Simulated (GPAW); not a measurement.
Rh:

```
Rh
1.0
     2.73098    0.00000    0.00000
    -1.36549    2.36510    0.00000
     0.00000    0.00000    4.42849
Rh
2
Direct
  0.33333 0.66667 0.25000
  0.66667 0.33333 0.75000
```

This isn't the form of Rh at room conditions, which is fcc.

```yaml
Program: GPAW 26.7.0
Task: relaxation of cell and atoms
Functional: PBEsol
Dispersion: D3(BJ)
Potentials_or_basis: PAW data sets generated in the run's folder for this functional
Cutoff: 600 eV
Basis: pw
k_mesh: 8 × 8 × 5
Occupations: fermi-dirac, width 0.05 eV
Spin: no spin polarisation
```

At the start: pressure -17.8 GPa; volume 14.30 Å³/atom.

Problem. Where does the relaxation end?

Solution. Over 6 steps the energy falls by 58.1 meV/atom and the volume is 13.35 Å³/atom (-6.6 %); space group P6_3/mmc (No. 194, to 0.05 Å).

The path:
| step | energy change (eV) | largest force (eV/Å) | pressure (GPa) | volume (Å³) |
| --- | --- | --- | --- | --- |
| 1 | 0.0000 | 0.0000 | -17.78 | 28.60 |
| 2 | -0.0847 | 0.0000 | -9.80 | 27.65 |
| 3 | -0.1156 | 0.0000 | 1.35 | 26.59 |
| 4 | -0.1160 | 0.0000 | -0.02 | 26.71 |
| 5 | -0.1161 | 0.0000 | -0.05 | 26.71 |
| 6 | -0.1162 | 0.0000 | -0.01 | 26.71 |

Final structure:
```yaml
crystal:
  lattice:
    - [2.67633, 0.00000, 0.00000]
    - [-1.33816, 2.31777, 0.00000]
    - [0.00000, 0.00000, 4.30576]
  atoms:
    - { symbol: Rh, position: [0.33333, 0.66667, 0.25000] }
    - { symbol: Rh, position: [0.66667, 0.33333, 0.75000] }
```

Caveat: the real-space grid changes only in steps as the cell moves; pairwise dispersion overbinds metals, which lowers pressure and volume.

Timing: the PBEsol+D3(BJ) cell relaxation behind this (2 atoms in its input) needed 59 s on one thread of Intel Xeon Platinum 8488C (Sapphire Rapids). The host was shared, so the time is rough.
